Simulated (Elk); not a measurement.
HfO2:

```
Hf O
1.0
     0.00000    2.55750    2.55750
     2.55750    0.00000    2.55750
     2.55750    2.55750    0.00000
Hf O
1 2
Direct
  0.00000 0.00000 0.00000
  0.75000 0.75000 0.75000
  0.25000 0.25000 0.25000
```

Measurements of this composition are mostly on another form, of space group No. 14.

Base run:

- Program: Elk 11.2.3 (patched build)
- Functional: PBEsol
- Potentials or basis: APW+lo
- rgkmax: 8
- k mesh: 9 × 9 × 9
- Occupations: fermi-dirac, width 0.05 eV
- Spin: no spin polarisation

Its results: band gap on the k mesh 3.71 eV, indirect (least direct gap 3.83 eV).

After a change of settings the same cell gave: band gap on the k mesh 3.61 eV, indirect (least direct gap 3.73 eV). Which change was it?
A. functional from PBEsol to PBE; muffin-tin radii from O 1.53, Hf 2.38 bohr to O 1.56, Hf 2.43 bohr
B. functional from PBEsol to PBE; muffin-tin radii from O 1.53, Hf 2.38 bohr to Hf 2.38, O 1.53 bohr
C. functional from PBEsol to LDA

C.

Caveats: spin-orbit coupling is left out, which moves the levels of the heavy elements; the mesh misses the band edges, which the band path finds closer together.

Not every run made on this cell is shown here.

Wall times with 3 atoms in the input: LDA band structure, 9.3 s; PBEsol band structure, 11 s; PBE band structure (2 runs), 18 to 30 s each. They ran on 4 threads of various AMD EPYC and Arm Neoverse processors. Launch command: `OMP_NUM_THREADS=4 elk`. This isn't a like-for-like benchmark. The hosts were shared, so the times are rough.
